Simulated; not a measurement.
# LuCuSe₂, space group P3m1: a comparison of functionals at one structure

With the program through its Python package.

The script reads `lucuse2.vasp`:
```text
LuCuSe2
1.0
   4.01279560    0.00000000    0.00000000
  -2.00639780    3.47518293    0.00000000
   0.00000000    0.00000000    6.35337373
Lu Cu Se
1 1 2
Direct
   0.00000000    0.00000000    0.79851072
   0.66666667    0.33333333    0.18851443
   0.33333333    0.66666667    0.06489849
   0.66666667    0.33333333    0.56727636
```

The cells in order, each with its output:

```python
from dataclasses import dataclass

import dft
from ase.io import read
import pandas as pd


@dataclass(frozen=True)
class RunConfig:
    ecut: int = 380
    kgrid: tuple[int, ...] = (3, 3, 2)
    smearing: str = "Fixed"
```

```python
opts = RunConfig()
```

```python
atoms = read("lucuse2.vasp", format="vasp")
xtal = dft.Crystal.from_ase(atoms)
```

```python
model = (
    xtal.calculation()
    .pseudopotentials("paw")
    .basis(opts.ecut)
    .kpoints(*opts.kgrid)
    .occupations(opts.smearing)
    .forces()
    .stress()
)
```

```python
rows = []
for value in ["blyp", "pbesol", "lda"]:
    rep = model.functional(value).run(threads=1, pin="off").report
    rows.append((value, rep["free_energy_ev"] / len(rep["lattice"]["sites"]), rep["n_iterations"], sum(rep["stress_gpa"][i][i] for i in range(3)) / 3, max(abs(f) for row in rep["forces_ev_ang"] for f in row), rep["n_kpoints"]))
```

    DeckWarning: basis.ecutwfc = 380 eV is below the records' recommended 420 eV, and the density's cutoff is lower with it unless basis.ecutrho_ratio is high enough to keep the records' density cutoff: compare with a run at a higher cutoff

```python
table = pd.DataFrame(rows, columns=["functional", "F/atom (eV)", "iterations", "P (GPa)", "max component (eV/A)", "k-points"])
table.round(5)
```

      functional  F/atom (eV)  iterations  P (GPa)  max component (eV/A)  k-points
    0       blyp  -8088.74665           9  6.31214               0.12912         6
    1     pbesol  -8013.27434           9 -1.53471               0.16250         6
    2        lda  -7954.90854           9 -4.15032               0.14442         6

Caveats:
- The cutoff lies under the one recommended for these potentials.
- Under the recommended cutoff a pressure can be off by several GPa, even in sign.
- Energy and stress may still move on a finer k-point mesh.
- Pressure is positive in compression.
- The structure comes from a database of computed cells and needn't be a stable or known phase.
- Warnings are shown shortened and without file and line.
- Total energies of different functionals can't be compared; pressures, moments and gaps at this one structure can.
- The whole script took 10 s on 1 thread of Arm Neoverse V2, on a shared host, peak memory 0.5 GiB.
